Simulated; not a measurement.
Working through a test of the smearing width of Ti3AlC, space group Pm-3m

Computed with the program's Python interface.

Notebook, run cell by cell (the value of a cell's last expression is shown):

In [1]:
```python
import csv
import warnings

import dft as az
```

In [2]:
```python
warnings.simplefilter('ignore', az.DeckWarning)
```

In [3]:
```python
lattice = az.Lattice.of(
    (4.16993733, 0.0, 0.0),
    (0.0, 4.16993733, 0.0),
    (0.0, 0.0, 4.16993733),
)
sites = [
    ('Ti', (0.5, 0.5, 0.0)),
    ('Ti', (0.5, 0.0, 0.5)),
    ('Ti', (0.0, 0.5, 0.5)),
    ('Al', (0.0, 0.0, 0.0)),
    ('C', (0.5, 0.5, 0.5)),
]
cell = az.Crystal(lattice=lattice)
for symbol, position in sites:
    cell = cell.atom(symbol, position)
```

In [4]:
```python
[site.symbol for site in cell.resolved().sites]
```
Out [4]:
```text
['Ti', 'Ti', 'Ti', 'Al', 'C']
```

In [5]:
```python
setup = (
    cell.calculation()
    .functional('pbesol')
    .basis(260, xc_grid=2)
    .accuracy('low')
    .kpoints(4, 4, 4)
    .mixing('broyden', beta=0.5)
    .scf(max_iterations=200)
    .stress()
)
```

In [6]:
```python
rows = []
for value in [0.25, 0.15, 0.1, 0.05, 0.025]:
    r = setup.occupations('methfessel_paxton', width=value).run(threads=1, backend='cpu').report
    rows.append((value, r['free_energy_ev'] / len(r['lattice']['sites']), r['n_iterations'], sum(r['stress_gpa'][i][i] for i in range(3)) / 3, r['n_kpoints']))
```

In [7]:
```python
with open('smear.csv', 'w', newline='') as handle:
    writer = csv.writer(handle)
    writer.writerow(['width (eV)', 'F/atom (eV)', 'iterations', 'P (GPa)', 'k-points'])
    writer.writerows([round(v, 5) if isinstance(v, float) else v for v in row] for row in rows)
```

In [8]:
```python
# the last row is the reference
for row in rows[:-1]:
    shift = 1000 * (row[1] - rows[-1][1])
    print(f'{row[0]}: {shift:+.2f} meV/atom' + ('  (within 2 meV)' if abs(shift) < 2 else ''))
```
```text
0.25: -0.63 meV/atom  (within 2 meV)
0.15: +0.21 meV/atom  (within 2 meV)
0.1: +0.42 meV/atom  (within 2 meV)
0.05: +0.19 meV/atom  (within 2 meV)
```

It writes `smear.csv`:
```csv
width (eV),F/atom (eV),iterations,P (GPa),k-points
0.25,-1638.67346,8,-5.49813,10
0.15,-1638.67262,7,-5.45699,10
0.1,-1638.67242,7,-5.45174,10
0.05,-1638.67264,8,-5.43096,10
0.025,-1638.67284,7,-5.43154,10
```

Going from 0.025 to 0.25 eV changes F by -0.6 meV an atom. This scheme is built to cancel the term in the square of the width, so the shifts stay small and are partly the mesh's error. The pressure moves from -5.43 to -5.50 GPa.

Reading the output:
- The cutoff lies under the one recommended for these potentials.
- Under the recommended cutoff a pressure can be off by several GPa, even in sign.
- The mesh is modest for a metal, so energies can be off by several to tens of meV an atom and pressures by half a GPa or more; differences at equal mesh fare better.
- The narrowest width needs the finest mesh, so the last row is no converged reference.
- Pressure is positive in compression.
- This cell is a computed structure, which may not be the phase found in nature.
- The script silences the warnings on its input, which a real study should read.
- Hardware and time: 3.6 s on 1 thread of Intel(R) Xeon(R) Platinum 8488C (Sapphire Rapids), on a shared host, peak memory 0.38 GiB.

(Lines on the test bed's own set-up are left out of the output.)
